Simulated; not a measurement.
Method: DFT PBE, scalar-relativistic, plane waves, PAW. All cells share a 420 eV cutoff and Γ-centred k meshes spaced at most about 0.3 Å⁻¹ (about 0.25 or finer for metals, 2π included). No spin polarisation.

Each guess is relaxed in cell and atoms at zero pressure, on a coarse mesh first where it starts far from rest and then on a converged one. The steps can't lower the symmetry of the start, but it can rise. Energies are static (0 K, no zero-point motion).

This guess for Cs2P3 isn't its lowest structure:

```
CELL_PARAMETERS angstrom
6.20055 0.00000 0.00000
-3.10027 5.36983 0.00000
0.00000 0.00000 6.27691
ATOMIC_POSITIONS crystal
Cs 0.33333 0.66667 0.50000
Cs 0.66667 0.33333 0.50000
P 0.00000 0.00000 0.65176
P 0.00000 0.00000 0.34824
P 0.00000 0.00000 0.00000
```

Problem. Where does the relaxation end?

Solution. P6/mmm at 41.8 Å³/atom → P6/mmm at 46.1 Å³/atom. Conventional cell: a = 6.319 Å, c = 6.667 Å. Cs has 3 Cs at 3.65 Å and 6 P at 3.83 Å; P on a site of symmetry 6mm is surrounded by 2 P at 2.18–2.30 Å and 6 Cs at 3.83 Å; P on a site of symmetry 6/mmm is surrounded by 2 P at 2.18 Å.

```
Cs P
1.0
     6.31944    0.00000    0.00000
    -3.15972    5.47280    0.00000
     0.00000    0.00000    6.66666
Cs P
2 3
Direct
  0.33333 0.66667 0.50000
  0.66667 0.33333 0.50000
  0.00000 0.00000 0.67282
  0.00000 0.00000 0.32718
  0.00000 0.00000 0.00000
```

Problem. How far does this end lie above the lowest form of Cs2P3 relaxed in the same way, and what is that form?

Solution. It lies 0.48 eV/atom above the lowest of the 6 forms computed, a structure that the Crystallography Open Database (COD) lists. Space group Fmmm (No. 69), orthorhombic, a = 9.576 Å, b = 10.154 Å, c = 15.323 Å. Cs on a site of symmetry 222 is surrounded by 8 P at 3.77–3.86 Å; Cs on a site of symmetry m2m has 6 P at 3.59 Å and 4 P at 3.82 Å; around P on a site of symmetry m lie 2 P at 2.17 Å, 6 Cs at 3.59–3.82 Å and 2 P at 3.75–3.77 Å; P on a site of symmetry mm2 is surrounded by 2 P at 2.17 Å, 2 Cs at 3.59 Å, 2 P at 3.77 Å and 4 Cs at 3.86 Å. That form has 37.2 Å³/atom and a gap of 0.84 eV on its mesh; the guess's end has none. Counting P atoms around Cs (those within 1.25 times the shortest such distance or 1.15 times the sum of covalent radii; a slash parts the counts of unlike sites), the guess's end has Cs 6 and the lowest form has Cs 8/10. The guess's end holds P–P chains (shortest 2.18 Å); the lowest form holds P–P units of three or more atoms (shortest 2.17 Å).

Kohn–Sham gaps at this level usually fall short of measured ones. In P6/mmm an odd number of electrons in the primitive cell allows no gap without spin; a larger cell or a magnetic state could open one. Some structure types and database cells were kept out of the candidates from the start, so a known form may be missing.
